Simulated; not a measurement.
Space group P-3m1 (No. 164). a = 4.215 Å, b = 4.215 Å, c = 7.269 Å, α = 90.00°, β = 90.00°, γ = 120.00°
```
atom site symmetry x y z
  Sr    1a      -3m.  0.0000  0.0000  0.0000
  Zn    2d       3m.  0.6667  0.3333  0.3714
  As    2d       3m.  0.6667  0.3333  0.7279
```

Equation of state of this SrZn2As2 structure (not necessarily the ground state), with shape and atoms relaxed at each volume where symmetry leaves them free. These are results of DFT r2SCAN, scalar-relativistic, plane waves, PAW, not measurements.

Cutoff 500 eV; k points 6×6×4 on the computed 5-atom cell (Γ-centred); Gaussian smearing, width 0.02 eV; no spin polarisation.

```
V (Å³/atom) E − E(largest V) (meV/atom) P (GPa) gap on mesh (eV)
     19.680                        41.52    10.38              0.89
     20.351                         5.05     7.13              0.92
     21.022                       -18.86     4.36              0.88
     21.693                       -32.07     2.01              0.80
     22.364                       -36.17     0.00              0.72
     23.035                       -32.52    -1.70              0.65
     23.706                       -22.27    -3.16              0.58
     24.600                         0.00    -4.76              0.49
```

**Question.** Fit a third-order Birch–Murnaghan equation to E(V).

**Answer.** V0 = 22.37 Å³/atom, B0 = 62 GPa, B0' = 4.3.

Cost: 8 runs of about 2.6 core-minutes in all, on AMD EPYC 9R45 (Zen 5) (shared hosts).